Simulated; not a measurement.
## GdRh: pressure and energy less free atoms against volume per atom

Periodic Kohn-Sham DFT of a crystal at fixed atoms; pressure and stress are positive in compression; the energy is the free energy less that of spherical unpolarised free atoms; site moments are those in the method's own spheres, positive along +z. The results are calculated, by an electronic-structure code.

Cell of the first row (space group Pm-3m, No. 221):
```
GdRh
1.0
      3.3895     0.0000     0.0000
      0.0000     3.3895     0.0000
      0.0000     0.0000     3.3895
Gd Rh
1 1
Direct
  0.00000 0.00000 0.00000
  0.50000 0.50000 0.50000
```

Settings of every row: method all-electron LAPW; functional PBEsol; relativity scalar; k mesh 10x10x10; filling fermi-dirac; smearing width 0.03 eV; basis error target 0.5 meV/atom; nucleus gaussian.

Atom:
```csv
element,start moment (bohr magneton)
Gd,7
Rh,0
```

Limits: no spin-orbit coupling on heavy atoms; open f shell, the state may not be the lowest; the cell comes from a prototype or a list of computed structures and needn't be the stable phase; with one magnetic atom in the cell only parallel moments are possible.

```csv
row,volume per atom (Å³),pressure (GPa),energy less free atoms (eV/atom),cell moment (bohr magneton)
1,19.471,1.636,-12.0334,6.992
2,19.983,-1.398,-12.0337,6.992
3,20.495,?,?,?
4,21.008,-6.325,-12.0083,6.987
5,21.52,-8.327,-11.9848,6.984
```

Question: what pressure and energy less free atoms should row 3 give?

Worked fit of pressure. Take u = (V_r/V)^(2/3) − 1 with V_r = 20.495 Å³ an atom, which is twice the finite (Eulerian) strain; such expansions in the strain, on which the Birch-Murnaghan equation of state is built, carry the rest volume and the bulk modulus. The shown rows have u = 0.03476, 0.01701, -0.01635, -0.03201. Least squares give pressure = −4.0309 + 147.902 × u + 432.08 × u² GPa; a straight line predicts inner rows, each left out in turn, worse (root mean square 0.28 against 0.021 GPa). The rows lie off it by 0.004, -0.008, 0.009, -0.004 (root mean square 0.0067 GPa). The withheld row has u = 0, so the fit gives −4.0309 + 147.902 × (0) + 432.08 × (0)² = -4.031 GPa.

The calculation gave -4.028 GPa. The fit lies 0.003 GPa (0.03 % of the column's range) below it; its largest miss of a shown row is 0.009 GPa.

Worked fit of energy less free atoms. Take u = (V_r/V)^(2/3) − 1 with V_r = 20.495 Å³ an atom, which is twice the finite (Eulerian) strain; such expansions in the strain, on which the Birch-Murnaghan equation of state is built, carry the rest volume and the bulk modulus. The shown rows have u = 0.03476, 0.01701, -0.01635, -0.03201. Least squares give energy less free atoms = −12.02497 − 0.7699 × u + 15.161 × u² eV/atom; a straight line predicts inner rows, each left out in turn, worse (root mean square 0.0098 against 6.2e-05 eV/atom). All shown rows lie on it to the printed digit. The withheld row has u = 0, so the fit gives −12.02497 − 0.7699 × (0) + 15.161 × (0)² = -12.0250 eV/atom.

The calculation gave -12.0249 eV/atom. The fit lies 0.0001 eV/atom (0.2 % of the column's range) below it, one unit of the last digit.

The other values of row 3: cell moment 6.99 bohr magneton.

Time and hardware: 5 timed runs behind this (inputs of 2 atoms) needed 56 to 81 s of wall time each (median 62 s), on one thread (processor not recorded). The program was a development build.
